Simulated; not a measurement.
Cell and atoms are relaxed with the symmetry kept. Start:

Space group Pm-3m (No. 221). a = 3.628 Å, b = 3.628 Å, c = 3.628 Å, α = 90.00°, β = 90.00°, γ = 90.00°
```csv
atom,site,symmetry,x,y,z
Mg,1a,m-3m,0.0000,0.0000,0.0000
Tl,1b,m-3m,0.5000,0.5000,0.5000
```

Method: DFT PBE, scalar-relativistic, plane waves, PAW.

Cutoff 420 eV; k points 12×12×12 on the computed 2-atom cell (Γ-centred); Gaussian smearing, width 0.10 eV; no spin polarisation.

What does it relax to?

The volume rises by 1.32 Å³/atom to 25.19 Å³/atom, and the energy falls by 8.1 meV/atom. Final structure:
```yaml
crystal:
  lattice:
    - [3.69349, 0.00000, 0.00000]
    - [0.00000, 3.69349, 0.00000]
    - [0.00000, 0.00000, 3.69349]
  atoms:
    - { symbol: Mg, position: [0.00000, 0.00000, 0.00000] }
    - { symbol: Tl, position: [0.50000, 0.50000, 0.50000] }
```

Spin–orbit coupling is left out, which can shift energies with elements as heavy as these.

A run of the PBE cell relaxation behind this (2 atoms in its input) needed 17 s of wall time on one thread of Arm Neoverse V1. The host was shared, so the time is rough. The program was a development build.
